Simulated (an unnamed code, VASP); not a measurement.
## One calculation of CuCl2, two programs

```
CELL_PARAMETERS angstrom
4.45955 0.00000 0.00000
0.00000 4.45955 0.00000
0.00000 0.00000 4.25936
ATOMIC_POSITIONS crystal
Cu 0.00000 0.00000 0.00000
Cl 0.00000 0.50000 0.00000
Cl 0.50000 0.00000 0.00000
```

Change from the starting cell: volume scaled by 0.96.

Alike in both runs: task single point; functional PBE; k mesh 6 × 6 × 6; occupations fermi-dirac, width 0.05 eV; no spin polarisation.

|  | VASP | unnamed code |
| --- | --- | --- |
| version | VASP 6.6.1 | unnamed code |
| potentials or method | VASP PAW PBE potentials, release 64 (Cu, Cl) | unnamed-code PAW |
| plane-wave cutoff (eV) | 520 | 420 |
| valence electrons in the cell | 25 | 33 |

```csv
,VASP,unnamed code,unnamed code less VASP
gap on the k mesh at the Fermi level (eV),none,none,-
pressure (GPa),1.9,1.9,-0.01
largest component of the traceless stress (GPa),1.62,1.57,-0.055
```

A gap of «none» marks a metal or a gap that the smearing closes. The functional is the same, so the differences come from potentials, cutoffs and numerics. The two sets of potentials don't hold the same shells in valence.

Caveats: this functional lacks dispersion, which binds the layers, so the pressure and a relaxed spacing across them are unreliable; an odd number of electrons without spin polarisation forces a metal; a magnetic or distorted state may lie lower; the run has no spin polarisation; semilocal functionals often make such compounds metallic where correlation or magnetic order opens a gap, which also shifts bond lengths.

Run times:

|  | VASP | unnamed code |
| --- | --- | --- |
| wall time | not given | 2.1 s |
| run on | 1 core | 2 threads |
| processor | Intel Xeon 6975P-C (Granite Rapids) | Arm Neoverse V2 |
| launch command | `mpirun -np 1 vasp_std > vasp.out` | `dft run input.yaml --threads 2 --pin off --max-ram 5120MiB --backend cpu --events-out ev --progress --plain --runs-dir out` |

Each run was timed once on a shared host, so it is rough. A time includes anything else that the run computed. The unnamed code was a development build. These times show the scale of the cost.
